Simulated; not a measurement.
GdB2 (P6/mmm); volume scaled by 1.25.

```
CELL_PARAMETERS angstrom
3.57098 0.00000 0.00000
-1.78549 3.09256 0.00000
0.00000 0.00000 4.23993
ATOMIC_POSITIONS crystal
Gd 0.00000 0.00000 0.00000
B 0.33333 0.66667 0.50000
B 0.66667 0.33333 0.50000
```

The reference geometry is a structure as deposited in COD; nothing is relaxed.

Settings: PBE, 12×12×9 k mesh, Fermi–Dirac smearing of 0.03 eV. LAPW is all-electron LAPW. Site moments are integrated in spheres about the atoms. Start moments (μB): Gd1 7.

The self-consistent cycle went as follows.

```
iteration  Harris–Foulkes energy less the last (meV)  density residual (eV)  M (μB)  ∫|m| (μB)
        1                                   -494.657                2.1e+00  7.0827     7.1366
        2                                   -232.485                1.2e+00  7.0981     7.1587
        3                                     10.966                1.1e-01  7.1365     7.2193
        4                                     -1.753                3.7e-03  7.1598     7.2515
        5                                     -2.017                3.5e-03  7.1681     7.2620
        6                                     -0.045                4.6e-04  7.1714     7.2669
        7                                     -0.011                5.3e-05  7.1758     7.2718
        8                                      0.000                2.9e-06  7.1768     7.2731
        9                                      0.000                2.4e-07  7.1772     7.2736
       10                                      0.000                2.2e-08  7.1772     7.2736
       11                                      0.000                1.1e-09  7.1771     7.2736
```

Site moments (μB): Gd1 7.10, B2 -0.02, B3 -0.02. Cell moment 7.18 μB.

Without U a semilocal functional puts the f levels too near the Fermi level, which can change moments and the order of magnetic states; site and cell moments are spin moments. Spin–orbit coupling is left out although heavy atoms are present. With open f shells a run can end in a state that isn't the lowest. The magnetic state is the one that this cell and start allow. It needn't be the compound's measured order, which may need a larger cell or be absent.

Time and hardware: the run behind this (3 atoms in its input) took 29 s of wall time on 2 threads of Arm Neoverse V1, with a peak memory of 0.62 GiB. The command was `dft run input.yaml --threads 2 --pin off --max-ram 6144MiB --backend cpu --events-out ev --progress --plain --runs-dir out`. The host was shared with other jobs. The program was a development build.
